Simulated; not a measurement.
AlAs: a jump of Li

Theory: DFT PBEsol, scalar-relativistic, plane waves, PAW. (420 eV cutoff, 2×2×2 k-mesh, Gaussian smearing of 0.02 eV, no spin polarisation)

Host crystal, relaxed:

```yaml
crystal:
  lattice:
    - [0.00000, 2.83790, 2.83790]
    - [2.83790, 0.00000, 2.83790]
    - [2.83790, 2.83790, 0.00000]
  atoms:
    - { symbol: Al, position: [0.00000, 0.00000, 0.00000] }
    - { symbol: As, position: [0.75000, 0.75000, 0.75000] }
```

In a supercell of 16 host sites, interstitial Li hops to an equivalent place, moving 4.01 Å between the relaxed ends. Climbing-image nudged elastic band at fixed cell with images 0 (start) to 6 (end), the path measured over all atoms, converged to 0.05 eV/Å; the order of the saddle wasn't checked, and the small cell leaves errors of about a tenth of an eV.

Supercell rows in host cell vectors: 0 -2 2; 0 0 2; -2 0 2. Li was set at (0.500, 0.500, 0.500) of the host cell.

At the relaxed start Li has 4 As at 2.47 Å, 3 Al at 2.88 Å, 3 Al at 2.89 Å.

A cell with an odd number of electrons and no spin polarisation is a metal by construction and may be lower with spin.

Q: What barrier does the band give, and what surrounds the atom at the top?

A: 0.65 eV at image 2, where Li has 3 As at 2.42 Å, 3 Al at 2.51 Å.

Cost: 1 run of about 4.4 core-minutes, on AMD EPYC 9R45 (Zen 5) (shared hosts).